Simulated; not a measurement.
**TiRh under changes of volume**

One of the cells (14.955 Å³/atom); the others are scaled copies at fixed shape and fractional positions:

```
Rh Ti
1.0
     2.98800    0.00000    0.00000
     0.00000    2.98800    0.00000
     0.00000    0.00000    3.35000
Rh Ti
1 1
Direct
  0.00000 0.00000 0.00000
  0.50000 0.50000 0.50000
```

- Program: an electronic-structure code
- Functional: r2SCAN
- Potentials or basis: all-electron LAPW, scalar-relativistic
- Cutoff: 264 eV (chosen from the basis error)
- Basis error allowed: 0.001 eV/atom
- k mesh: 9 × 9 × 8
- Occupations: fermi-dirac, width 0.05 eV
- Spin: no spin polarisation

| volume (Å³/atom) | energy over the lowest point (meV/atom) | pressure (GPa) |
| --- | --- | --- |
| 14.057 | 20.95 | 10.6 |
| 14.356 | 6.03 | 5.5 |
| 14.656 | 0.00 | 1.0 |
| 14.955 | 1.98 | -3.0 |
| 15.254 | 11.14 | -6.7 |
| 15.553 | 26.74 | -9.9 |
| 15.852 | ? | ? |

What does the run at 15.852 Å³/atom give?

Energy over the lowest point 48.10 meV/atom; pressure -12.8 GPa.

Worked out: A Birch-Murnaghan fit of order 3 (a polynomial in V^(-2/3)) to the other rows has its minimum at 14.73 Å³/atom with B0 = V·E''(V) = 205 GPa and B' = 4.3 at fixed shape and positions, which overstates the stiffness. It gives 48.14 meV/atom at 15.852 Å³/atom, against the run's 48.10, and -dE/dV = -12.9 GPa, against -12.8.

Energies are extrapolated to zero smearing.

Time and hardware: 7 timed runs behind this (r2SCAN single point; inputs of 2 atoms) took 21 to 27 s of wall time each (median 24 s), on one thread of Intel Xeon at 2.7 GHz. Launch command: `dft run input.yaml --threads 1 --pin off --max-ram 3072MiB --backend cpu --events-out ev --progress --plain --runs-dir out`. The hosts were shared with other jobs. The program was a development build.
